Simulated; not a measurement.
Space group R3m:H (No. 160). a = 3.747 Å, b = 3.747 Å, c = 24.505 Å, α = 90.00°, β = 90.00°, γ = 120.00°
```tsv
atom	site	symmetry	x	y	z
Ga	3a	3m	0.0000	0.0000	0.0498
Ga	3a	3m	0.6667	0.3333	0.2839
Se	3a	3m	0.6667	0.3333	0.0976
Se	3a	3m	0.3333	0.6667	0.2360
```

Equation of state of this GaSe structure (not necessarily the ground state), with shape and atoms relaxed at each volume where symmetry leaves them free. All numbers below come from DFT PBEsol, scalar-relativistic, plane waves, PAW.

Plane waves to 420 eV, a k mesh through Γ of 12×12×12 on the computed 4-atom cell and Gaussian smearing (0.02 eV); no spin polarisation.

| V (Å³/atom) | E − E(largest V) (meV/atom) | P (GPa) | gap on mesh (eV) |
| --- | --- | --- | --- |
| 23.339 | 3.46 | 1.39 | 0.86 |
| 24.084 | -0.84 | 0.53 | 0.93 |
| 24.829 | -1.93 | 0.00 | 1.03 |
| 25.574 | -1.28 | -0.24 | 1.18 |
| 26.319 | 0.00 | -0.30 | 1.34 |

Q: Fit a third-order Birch–Murnaghan equation to E(V).

A: V0 = 24.83 Å³/atom, B0 = 12 GPa, B0' = 23.7. B0' is unusual or poorly fixed by this range.

The cell holds layers, and where no dispersion correction was added their binding is poorly described.

Time and hardware: 5 of the runs behind this (inputs of 4 atoms) took 1.8 to 17 min of wall time each (median 2.4 min), on one thread of Intel Xeon 6975P-C (Granite Rapids) or Intel Xeon at 2.7 GHz. The hosts were shared, so the times are rough. The program was a development build.
